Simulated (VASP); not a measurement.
# BN: structure and properties in VASP

How well does PBEsol reproduce what experiment finds for BN? The cell is relaxed first, and properties follow on it. The steps: full relaxation (PBEsol), second relaxation, density, ELF and potential (PBEsol), band structure (PBEsol), total and projected DOS (PBEsol), vibrations at Γ (PBEsol), volume scan with PBEsol, fit for PBEsol, dielectric tensor and Born charges (PBEsol), independent-particle dielectric function (PBEsol), core-level energies (PBEsol), band structure (HSE06) and bands along the symmetry lines (TB-mBJ). Left out of this account: 1 further run (relaxation: it shows nothing beyond the runs told). The start is a cell from a database of measured crystal structures.

Method: PBEsol; plane waves and PAW (B, N), in the first sound run; inputs show where later runs differ, in VASP 6.6.1.

**Measured values to reproduce.**

“Anisotropic thermo-mechanical response of layered hexagonal boron nitride and black phosphorus: application as a simultaneous pressure and temperature sensor” (2023, arxiv:2307.07533) reports for BN, hexagonal layered, AA' stacking, by synchrotron powder XRD, Le Bail (commercial high-purity powder, 300 K): lattice constant a (a at 300 K) 2.5069 ± 0.0002 Å [300 K value from polynomial fit to temperature-dependent data]; lattice constant c (c at 300 K) 6.6706 ± 0.0007 Å [300 K value from linear fit to temperature-dependent data].

For BN, hexagonal layered, AA' stacking (literature value for hBN used as benchmark), “Twisted-layer boron nitride ceramic with high deformability and strength” (2024, pmc:10881384) quotes earlier work: bulk modulus (bulk modulus of hBN) 25.6 GPa [literature value quoted in the paper's calculation methods as a benchmark].

For BN, hexagonal (h-BN) (floating-zone grown from Fe flux, natural isotopes, sample 1, average over spots, 295 K), “Growth of hexagonal BN crystals by traveling-solvent floating zone” (2024, arxiv:2412.17195) gives, by Raman spectroscopy, 532 nm, backscattering: Raman mode (E2g interlayer shear (low-energy) mode) 51.78 ± 0.09 cm⁻¹ [average over several measured spots on a flux-grown piece with macroscale flux inclusions …]; Raman mode (E2g intralayer (high-energy) mode) 1365.46 ± 0.04 cm⁻¹ [average over several measured spots on a flux-grown piece with macroscale flux inclusions …].

### 1. The starting structure

Before any relaxation, the start is as follows. Symmetry: P6_3/mmc, No. 194, hexagonal system. The conventional cell has a = 2.504 Å, b = 2.504 Å, c = 6.661 Å, α = 90.00°, β = 90.00°, γ = 120.00°. Nearest to B lie 3 N at 1.45 Å. Nearest to N lie 3 B at 1.45 Å. Farther neighbours and most contacts between anions are not listed.

### 2. Full relaxation (PBEsol)

Properties are meant for the cell that this level of theory prefers, so cell and atoms are relaxed first (ISIF = 3) until forces and stress are small; EDIFFG sets the threshold. PBEsol restores the gradient expansion of exchange and is tuned for the cells of solids.

File INCAR:

```
SYSTEM = BN
PREC = Accurate
ENCUT = 520
EDIFF = 1E-06
NELM = 100
ISMEAR = 0
SIGMA = 0.05
LREAL = .FALSE.
ALGO = Normal
GGA = PS
NBANDS = 14
LORBIT = 11
LWAVE = .FALSE.
LCHARG = .FALSE.
KPAR = 4
IBRION = 2
NSW = 60
ISIF = 3
EDIFFG = -0.01
```

File POSCAR:

```
BN
1.0
    2.5039900000      0.0000000000      0.0000000000
   -1.2519950000      2.1685189508      0.0000000000
    0.0000000000      0.0000000000      6.6612000000
B N
2 2
Direct
    0.3333333333      0.6666666667      0.2500000000
    0.6666666667      0.3333333333      0.7500000000
    0.3333333333      0.6666666667      0.7500000000
    0.6666666667      0.3333333333      0.2500000000
```

File KPOINTS:

```
Automatic mesh
0
Gamma
9 9 3
0 0 0
```

PAW data sets: B and N (PBE family, release 64).

Started as:

```
$ mpirun -np 4 vasp_std
```

Output:

```text
[banner, memory and clock lines left out]
running    4 mpi-ranks, on    1 nodes
 distrk:  each k-point on    1 cores,    4 groups
 distr:  one band on    1 cores,    1 groups

 POSCAR found type information on POSCAR B N
 POSCAR found :  2 types and       4 ions
|                                                                             |
|               ----> ADVICE to this user running VASP <----                  |
|                                                                             |
|     You enforced a specific xc type in the INCAR file but a different       |
|     [... a line on the potential file left out ...]
|     I HOPE YOU KNOW WHAT YOU ARE DOING!                                     |
|                                                                             |

 LDA part: xc-table for (Slater+PW92), standard interpolation
 POSCAR, INCAR and KPOINTS ok, starting setup
 FFT: planning ... GRIDC
 FFT: planning ... GRID_SOFT
 FFT: planning ... GRID
 WAVECAR not read
 entering main loop
       N       E                     dE             d eps       ncg     rms          rms(c)
DAV:   1     0.595013188842E+02    0.59501E+02   -0.82741E+03   672   0.106E+03
DAV:   2    -0.359074139306E+02   -0.95409E+02   -0.85834E+02   940   0.242E+02
DAV:   3    -0.399683201413E+02   -0.40609E+01   -0.40360E+01   840   0.510E+01
DAV:   6    -0.369384419615E+02    0.30623E+01   -0.58929E+00   816   0.191E+01    0.506E+00
DAV:   7    -0.366438257855E+02    0.29462E+00   -0.50781E-01   852   0.569E+00    0.308E+00
DAV:   8    -0.365595606521E+02    0.84265E-01   -0.24421E-01   810   0.347E+00    0.431E-01
DAV:   9    -0.365557767808E+02    0.37839E-02   -0.14074E-02   756   0.974E-01    0.175E-01
DAV:  10    -0.365563700499E+02   -0.59327E-03   -0.91781E-04   792   0.251E-01    0.289E-02
DAV:  11    -0.365564497351E+02   -0.79685E-04   -0.71745E-05   816   0.714E-02    0.200E-02
DAV:  12    -0.365564544497E+02   -0.47146E-05   -0.18695E-05   756   0.326E-02    0.233E-03
DAV:  13    -0.365564545120E+02   -0.62344E-07   -0.56413E-07   672   0.618E-03
   1 F= -.36556455E+02 E0= -.36556455E+02  d E =-.365565E+02
 curvature:   0.00 expect dE= 0.000E+00 dE for cont linesearch  0.000E+00
 trial: gam= 0.00000 g(F)=  0.458E-46 g(S)=  0.126E-02 ort = 0.000E+00 (trialstep = 0.100E+01)
 search vector abs. value=  0.126E-02
 bond charge predicted
       N       E                     dE             d eps       ncg     rms          rms(c)
DAV:   1    -0.365579580130E+02   -0.15036E-02   -0.37326E-02   750   0.183E+00    0.282E-01
DAV:   2    -0.365563739543E+02    0.15841E-02   -0.33969E-03   810   0.506E-01    0.799E-02
DAV:   3    -0.365563211324E+02    0.52822E-04   -0.38040E-04   786   0.154E-01    0.278E-02
DAV:   4    -0.365563070653E+02    0.14067E-04   -0.17180E-05   832   0.377E-02    0.150E-02
DAV:   5    -0.365563029846E+02    0.40807E-05   -0.54294E-06   768   0.179E-02    0.609E-03
DAV:   6    -0.365563025368E+02    0.44783E-06   -0.41012E-07   384   0.656E-03
   2 F= -.36556303E+02 E0= -.36556303E+02  d E =0.151975E-03
[...]
3 F= -.36556731E+02 E0= -.36556731E+02  d E =-.276399E-03
[...]
4 F= -.36557054E+02 E0= -.36557054E+02  d E =-.323501E-03
[...]
5 F= -.36557874E+02 E0= -.36557874E+02  d E =-.114335E-02
[...]
6 F= -.36558869E+02 E0= -.36558869E+02  d E =-.213776E-02
[...]
7 F= -.36558532E+02 E0= -.36558532E+02  d E =-.180075E-02
 curvature:  13.57 expect dE= 0.261E-02 dE for cont linesearch  0.751E-03
 ZBRENT: bracketing found
 ZBRENT: interpolating
 opt :  13.2796  next Energy=   -36.559124 (dE=-0.239E-02)
 bond charge predicted
       N       E                     dE             d eps       ncg     rms          rms(c)
DAV:   1    -0.365967325734E+02   -0.38202E-01   -0.11372E+00   672   0.844E+00    0.927E-01
DAV:   2    -0.365667750515E+02    0.29958E-01   -0.39771E-02   750   0.170E+00    0.394E-01
DAV:   3    -0.365599428360E+02    0.68322E-02   -0.12245E-02   846   0.812E-01    0.145E-01
DAV:   4    -0.365591481130E+02    0.79472E-03   -0.14358E-03   810   0.316E-01    0.502E-02
DAV:   5    -0.365590906890E+02    0.57424E-04   -0.26744E-04   822   0.129E-01    0.292E-02
DAV:   6    -0.365590926988E+02   -0.20098E-05   -0.26591E-05   792   0.480E-02    0.277E-03
DAV:   7    -0.365590933882E+02   -0.68938E-06   -0.11575E-06   638   0.945E-03
   8 F= -.36559093E+02 E0= -.36559093E+02  d E =-.236248E-02
 curvature:  -4.61 expect dE=-0.108E-03 dE for cont linesearch -0.119E-05
 trial: gam= 0.19664 g(F)=  0.130E-46 g(S)=  0.233E-04 ort =-0.113E-04 (trialstep = 0.337E+01)
 search vector abs. value=  0.381E-04
 reached required accuracy - stopping structural energy minimisation
```

The job ended after 18 s (4 MPI ranks of AMD EPYC 7R43, shared host; peak memory 0.49 GiB; 69 s of CPU time).

Lines that name or quote the potential files are left out of all logs, and their timing lines are given in words.

From OUTCAR (step 2):

```text
ion  position               nearest neighbor table
   1  0.333  0.667  0.250-   4 1.45   4 1.45   4 1.45
   2  0.667  0.333  0.750-   3 1.45   3 1.45   3 1.45
   3  0.333  0.667  0.750-   2 1.45   2 1.45   2 1.45
   4  0.667  0.333  0.250-   1 1.45   1 1.45   1 1.45

  LATTYP: Found a hexagonal cell.
 ALAT       =     2.5039900000
 C/A-ratio  =     2.6602342661

 Subroutine GETGRP returns: Found 24 space group operations
 (whereof 12 operations were pure point group operations)

The static configuration has the point symmetry D_3d.
 The point group associated with its full space group is D_6h.

 Found     24 irreducible k-points:

   k-points           NKPTS =     24   k-points in BZ     NKDIM =     24   number of bands    NBANDS=     14

   dimension x,y,z NGX =    20 NGY =   20 NGZ =   50
   dimension x,y,z NGXF=    40 NGYF=   40 NGZF=  100

   ENCUT  =  520.0 eV  38.22 Ry    6.18 a.u.   4.66  4.66 12.39*2*pi/ulx,y,z

   NELECT =      16.0000    total number of electrons

 k-points in reciprocal lattice and weights: Automatic mesh
   0.00000000  0.00000000  0.00000000       0.004
   0.11111111  0.00000000  0.00000000       0.025
   0.22222222  0.00000000  0.00000000       0.025
   0.33333333  0.00000000  0.00000000       0.025
   0.44444444  0.00000000  0.00000000       0.025
   0.11111111  0.11111111  0.00000000       0.025
   0.22222222  0.11111111  0.00000000       0.049
   0.33333333  0.11111111  0.00000000       0.049
   0.44444444  0.11111111  0.00000000       0.025
[...]
0.33333333  0.22222222  0.33333333       0.099
   0.33333333  0.33333333  0.33333333       0.016

 average (electrostatic) potential at core
       1 -29.3402       2 -29.3402       3 -65.2244       4 -65.2244

 E-fermi :   2.2021

 k-point     1 :       0.0000    0.0000    0.0000
  band No.  band energies     occupation
    ...
      4      -2.4129      2.00000
      5       0.5960      2.00000
      6       0.5960      2.00000
      7       0.6221      2.00000
      8       0.6221      2.00000
      9       6.7568      0.00000
     10      11.6418      0.00000
     11      13.4131      0.00000
     12      13.4131      0.00000
     13      13.5074      0.00000
    ...

 k-point     2 :       0.1111    0.0000    0.0000
  band No.  band energies     occupation
    ...
      4      -2.1121      2.00000
      5      -0.3637      2.00000
      6      -0.3442      2.00000
      7       0.1500      2.00000
      8       0.1814      2.00000
      9       7.1820      0.00000
     10      11.5457      0.00000
     11      13.0958      0.00000
     12      13.3706      0.00000
     13      13.9579      0.00000
    ...

 k-point     3 :       0.2222    0.0000    0.0000
  band No.  band energies     occupation
    ...
      4      -2.5652      2.00000
      5      -2.5302      2.00000
      6      -1.2429      2.00000
      7      -0.7954      2.00000
      8      -0.7563      2.00000
      9       8.2637      0.00000
     10      10.8523      0.00000
     11      11.7766      0.00000
     12      12.5325      0.00000
     13      13.1932      0.00000
    ...

  Total        0.0309837      0.0309837     -0.0037846      0.0000000     -0.0000000      0.0000000
  in kB        1.3264155      1.3264155     -0.1620173      0.0000000     -0.0000000      0.0000000
  external PRESSURE =       0.8302712 kB  Pullay stress =       0.0000000 kB

  energy-cutoff  :      520.00
  volume of cell :       37.43
      direct lattice vectors                 reciprocal lattice vectors
     2.505532160  0.000000000  0.000000000     0.399116809  0.230430197 -0.000000000
    -1.252766080  2.169854501  0.000000000     0.000000000  0.460860394 -0.000000000
     0.000000000  0.000000000  6.883882998     0.000000000  0.000000000  0.145266850

 POSITION                                       TOTAL-FORCE (eV/Angst)
 -----------------------------------------------------------------------------------
     -0.00000      1.44657      1.72097         0.000000     -0.000000      0.000000
      1.25277      0.72328      5.16291        -0.000000     -0.000000      0.000000
     -0.00000      1.44657      5.16291        -0.000000     -0.000000      0.000000
      1.25277      0.72328      1.72097         0.000000      0.000000      0.000000
 -----------------------------------------------------------------------------------
    total drift:                               -0.000000      0.000000      0.000000

  FREE ENERGIE OF THE ION-ELECTRON SYSTEM (eV)
  ---------------------------------------------------
  free  energy   TOTEN  =       -36.5590933882 eV

  energy  without entropy=      -36.5590933882  energy(sigma->0) =      -36.55909339

 reached required accuracy - stopping structural energy minimisation

 total charge
# of ion       s       p       d       tot
------------------------------------------
    1        0.742   1.424   0.000   2.166
    2        0.742   1.424   0.000   2.166
    3        1.221   2.784   0.000   4.005
    4        1.221   2.784   0.000   4.005
--------------------------------------------------
tot          3.925   8.417   0.000  12.342

[... 3 further parts left out ...]
```

The gap is read on the k-mesh alone, so it is an upper bound where the band edges lie off the mesh. The bonds form layers, held to each other by dispersion, which PBEsol lacks, so the spacing between them is unreliable. The PAW data sets were made with PBE, which is usual practice but a small mismatch for other functionals. The run keeps the 24 symmetry operations of its start, so it cannot find a distortion of lower symmetry.

The steps of the relaxation:

```csv
step,energy less that of the first step (eV),largest force (eV/Å),pressure (GPa),volume (Å³)
1,0.0000,0.0000,0.82,36.17
2,0.0002,0.0000,-0.91,36.41
3,-0.0003,0.0000,0.05,36.28
4,-0.0006,0.0000,0.04,36.35
5,-0.0014,0.0000,0.05,36.59
6,-0.0024,0.0000,0.07,37.05
7,-0.0021,0.0000,0.12,37.97
8,-0.0026,0.0000,0.08,37.43
```

```csv
"conventional cell, symmetrised",before,after,change
a (Å),2.504,2.506,+0.1 %
b (Å),2.504,2.506,+0.1 %
c (Å),6.661,6.884,+3.3 %
volume (Å³/atom),9.04,9.36,+3.5 %
```

Final coordinates:

```xyz
4
Lattice="2.5055 0.0000 0.0000 -1.2528 2.1699 0.0000 0.0000 0.0000 6.8839" Properties=species:S:1:pos:R:3 pbc="T T T"
B     0.0000    1.4466    1.7210
B     1.2528    0.7233    5.1629
N     0.0000    1.4466    5.1629
N     1.2528    0.7233    1.7210
```

A gap read on the k-mesh alone can miss the band edges.

Numbers from this step:

- electrons: 16
- bands: 14
- irreducible k-points: 24
- symmetry operations: 24
- free energy (TOTEN): -36.56 eV
- Fermi energy: 2.202 eV
- pressure: 0.08303 GPa
- metallic: no
- valence top at k: 0.3333, 0.3333, 0.3333
- conduction bottom at k: 0.4444, 0.1111, 0
- least direct gap at k: 0.3333, 0.3333, 0.3333
- SCF cycles over all ionic steps: 58
- gap on the k-mesh: 4.339 eV
- least direct gap on the k-mesh: 4.620 eV

It ends with forces that vanish by symmetry and a pressure of 0.08 GPa. The volume lies +3.5 % from that of the database's start.

(Part 1 of 10 ends here.)

[Lines on the potential files, build, host, timing and source positions are cut from VASP's logs without a mark.]

[Logs are printed without paths, hosts, clocks, repeated set-up lines and the standing remarks that a program may print on its own settings, such as how far it seeks lower states.]

[Hosts, paths, dates, database ids (printed as entryN), source tags and the programs' standing remarks are cut or masked in the printed files.]

[A measured line is paired with the nearest computed mode of its activity, which favours agreement.]

[In band tables of VASP the shares of atoms and orbitals are scaled to a sum of 1 inside the atoms' spheres.]
